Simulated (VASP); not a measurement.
Crystal: BPO4.

```
P O B
1.0
    -2.16600    2.16600    3.32000
     2.16600   -2.16600    3.32000
     2.16600    2.16600   -3.32000
P O B
1 4 1
Direct
  0.00000 0.00000 0.00000
  0.00700 0.60900 0.87800
  0.87100 0.99300 0.60200
  0.73100 0.12900 0.12200
  0.39100 0.26900 0.39800
  0.75000 0.25000 0.50000
```

Base run:

```yaml
Program: VASP 6.6.1
Functional: RPBE
Potentials_or_basis: VASP PAW PBE potentials, release 64 (P, O, B)
Cutoff: 520 eV
k_mesh: 9 × 9 × 9
Occupations: fermi-dirac, width 0.05 eV
Spin: no spin polarisation
```

Its results: band gap on the k mesh 7.70 eV, indirect (least direct gap 7.89 eV).

**Question.** The run is repeated on the same cell with these changes: functional from RPBE to PBEsol. What comes out?

**Answer.** Band gap on the k mesh 7.37 eV, indirect (least direct gap 7.58 eV).

Wall times with 6 atoms in the input: PBEsol band structure, 2.8 min; RPBE band structure, 3.3 min. They ran on one MPI rank of Intel Xeon 6975P-C (Granite Rapids). The times give a sense of scale, and aren't a controlled comparison. The hosts were shared with other jobs.
